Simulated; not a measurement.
# Calculated ¹⁷O NMR of the central transition for CaAlSiHO₅

Cell: a COD entry, its atoms then relaxed with PBE in this cell.

Space group P2_12_12_1 (No. 19); a = 5.6830, b = 7.0550, c = 8.5420 Å.

| site | Wyckoff | site symmetry | x | y | z |
| --- | --- | --- | --- | --- | --- |
| Ca | 4a | 1 | 0.0292 | 0.3629 | 0.6647 |
| Al | 4a | 1 | 0.7436 | 0.2609 | 0.9954 |
| Si | 4a | 1 | 0.5122 | 0.6202 | 0.8105 |
| H | 4a | 1 | 0.0197 | 0.5255 | 0.9933 |
| O17 | 4a | 1 | 0.4895 | 0.4287 | 0.9295 |
| O21 | 4a | 1 | 0.5739 | 0.7891 | 0.9334 |
| O25 | 4a | 1 | 0.2657 | 0.6482 | 0.7111 |
| O29 | 4a | 1 | 0.7433 | 0.6122 | 0.6933 |
| O33 | 4a | 1 | 0.0047 | 0.3976 | 0.9349 |

One atom of each set is listed.

All values are calculated (DFT, PBE, plane waves and PAW, scalar-relativistic, 420 eV cutoff, Γ-centred 4×3×3 k-points, Fermi–Dirac smearing 0.02 eV), not measured.

¹⁷O has I = 5/2 and Q = -25.58 mb (Pyykkö 2018); at 18.8 T its Larmor frequency is ν₀ = 108.6 MHz. Only the quadrupole interaction is simulated: positions count from each site's isotropic chemical shift, and J coupling is left out, as are shift anisotropy and dipolar coupling, which fast spinning averages.

Simulated pattern of one O site (fast magic-angle spinning, Gaussian broadening 0.2 kHz):

| offset (kHz) | height |
| --- | --- |
| -3.321 | 0 |
| -3.210 | 2 |
| -3.098 | 7 |
| -2.987 | 9 |
| -2.875 | 10 |
| -2.764 | 12 |
| -2.652 | 20 |
| -2.540 | 26 |
| -2.429 | 28 |
| -2.317 | 30 |
| -2.206 | 32 |
| -2.094 | 35 |
| -1.983 | 39 |
| -1.871 | 49 |
| -1.760 | 78 |
| -1.648 | 100 |
| -1.537 | 91 |
| -1.425 | 82 |
| -1.314 | 84 |
| -1.202 | 93 |
| -1.091 | 91 |
| -0.979 | 75 |
| -0.868 | 63 |
| -0.756 | 56 |
| -0.644 | 51 |
| -0.533 | 47 |
| -0.421 | 44 |
| -0.310 | 42 |
| -0.198 | 37 |
| -0.087 | 25 |
| 0.025 | 7 |
| 0.136 | 1 |

(1) Which |C_Q| and η does the pattern imply?

## Answers

(1) The pattern spans 3.10 kHz before broadening and its centre of gravity is at -1.34 kHz, which fixes P_Q; the places of the horns and steps fix η. That gives P_Q = 4.93 MHz, |C_Q| = 4.62 MHz and η = 0.64, the values that the calculation gives site O33 (1 H at 1.03 Å, 2 Al at 1.84–1.86 Å; also 1 Ca at 2.33 Å). The other sites have |C_Q| = 4.10, 3.42, 4.00, 3.86 MHz. The sign of C_Q can't be read from the pattern.

At O33 V_zz points along its shortest bond, to H (within 10°).

The entry's hydrogen positions were far off; the other atoms hardly move on relaxation.

The relaxation (8 steps) took 5.3 min of wall time (5.3 min of CPU time) and 0.9 GiB at its peak, on 1 thread of Arm Neoverse V2 (aarch64; 8 cores open to the job, memory cap 3.0 GiB, no GPU), a shared host with a load of 0.6 a core.
